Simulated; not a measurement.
## A trial form of TiH

Computed with DFT PBE, scalar-relativistic, plane waves, PAW. Cutoff 420 eV, Gaussian smearing, Γ-centred meshes. Cell and atoms relax first on a coarse mesh and then on a finer one. In between, the cell is made exact in the group found at 0.06 Å. In metals the finer mesh still leaves noise of several meV/atom or more. The steps can't lower the symmetry of their start. No spin polarisation in the relaxation; trial moments died out in a coarse test.

The cell of TiH is invented: random cell by space group and Wyckoff sites (Immm, No. 71). Its size is a rough estimate.

```
Ti H
1.0
    -1.74980    2.40969    2.75757
     1.74980   -2.40969    2.75757
     1.74980    2.40969   -2.75757
Ti H
2 2
Direct
  0.31750 0.81750 0.50000
  0.68250 0.18250 0.50000
  0.00000 0.00000 0.00000
  0.00000 0.50000 0.50000
```

The zero of energy is the elements' standard structures at the same level (H₂ as a molecule); no fitted shifts are applied.

Question: Where does the relaxation end?

Answer: The symmetry stays Immm (No. 71). The volume per atom shrinks by 5.7 %, from 11.6 to 11.0 Å³. The shortest distance goes from 1.75 Å (Ti–H and H–H) to 1.41 Å (H–H). The energy falls by about 0.51 eV/atom (the start's value is from the coarse mesh). Conventional cell: a = 2.826 Å, b = 5.052 Å, c = 6.143 Å. Ti has 1 H at 1.61 Å, 2 H at 2.14 Å, 7 Ti at 2.83–2.92 Å and 2 H at 2.92 Å; H on its first site has 2 H at 1.41 Å (long contacts); around H on its second site lie 2 H at 1.41 Å and 2 Ti at 1.61 Å.

```yaml
crystal:
  lattice:
    - [-1.41295, 2.52609, 3.07161]
    - [1.41295, -2.52609, 3.07161]
    - [1.41295, 2.52609, -3.07161]
  atoms:
    - { symbol: Ti, position: [0.26222, 0.76222, 0.50000] }
    - { symbol: Ti, position: [0.73778, 0.23778, 0.50000] }
    - { symbol: H, position: [0.00000, 0.00000, 0.00000] }
    - { symbol: H, position: [0.00000, 0.50000, 0.50000] }
```

Question: How does it come out in energy, and is it a metal?

Answer: The energy over the elements is +0.40 eV/atom and the gap on the 18×18×18 mesh of the 4-atom cell is 0 eV (a metal).

It can't be a ground state, since the elements alone are lower.

The last run used Gaussian smearing of 0.10 eV. With hydrogen, zero-point motion can shift formation energies by some tens of meV/atom. Symmetry constrained the relaxation, so the result can be a saddle point. Another cell of TiH relaxed alike, in P4_2/mmc (a Materials Project cell), lies 0.78 eV/atom lower, so this cell isn't the stable form at this level.

Wall-clock times with 4 atoms in the input, where recorded: PBE single point (2 runs), 1.6 to 12 s each; PBE cell relaxation (3 runs), 22 s to 2 min each. They ran on one thread of Intel Xeon Platinum 8488C (Sapphire Rapids). Launch command: `dft run input.yaml --threads 1 --pin off --max-ram 2560MiB --backend cpu --events-out ev --progress --plain --runs-dir out`. Each time covers all that its run computed. The hosts were shared, so the times are rough. The program was a development build.
